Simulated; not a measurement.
The system is MnPt.

```
Pt Mn
1.0
     2.83000    0.00000    0.00000
     0.00000    2.83000    0.00000
     0.00000    0.00000    3.66000
Pt Mn
1 1
Direct
  0.50000 0.50000 0.50000
  0.00000 0.00000 0.00000
```

- Program: an electronic-structure code
- Task: relaxation of cell and atoms
- Functional: LDA
- Potentials or basis: all-electron LAPW, scalar-relativistic
- Basis error allowed: 0.001 eV/atom
- k mesh: 9 × 9 × 7
- Occupations: fermi-dirac, width 0.05 eV
- Spin: collinear spin, ferromagnetic start
- Starting moments: [0.0, 4.0] μB

At the start: volume 14.66 Å³/atom.

Question: Where does the relaxation end?

Answer: Over 10 steps the energy falls by 66.2 meV/atom and the volume is 12.85 Å³/atom (-12.3 %); space group P4/mmm (No. 123, to 0.05 Å); moment 2.14 μB per cell.

The path:
```tsv
step	energy change (eV)	largest force (eV/Å)	volume (Å³)
1	0.0000	0.0000	29.31
2	-0.0675	0.0000	26.43
3	-0.0802	0.0000	26.96
4	-0.0822	0.0000	26.85
5	-0.0895	0.0000	26.65
6	-0.1063	0.0000	25.23
7	-0.1301	0.0000	25.84
8	-0.1322	0.0000	25.69
9	-0.1323	0.0000	25.70
10	-0.1323	0.0000	25.70
```

Final structure:
```
Pt Mn
1.0
     2.64122    0.00000    0.00000
     0.00000    2.64122    0.00000
     0.00000    0.00000    3.68423
Pt Mn
1 1
Direct
  0.50000 0.50000 0.50000
  0.00000 0.00000 0.00000
```

Caveat: the volume moved by -12 % from the deposited cell, more than functionals usually miss.

The LDA cell relaxation behind this (2 atoms in its input) needed 3.9 min of wall time on 2 threads of Arm Neoverse V1, with a peak memory of 0.67 GiB. The command was `dft run input.yaml --threads 2 --pin off --max-ram 6144MiB --backend cpu --events-out ev --progress --plain --runs-dir out`. The host was shared, so the time is rough. The program was a development build.
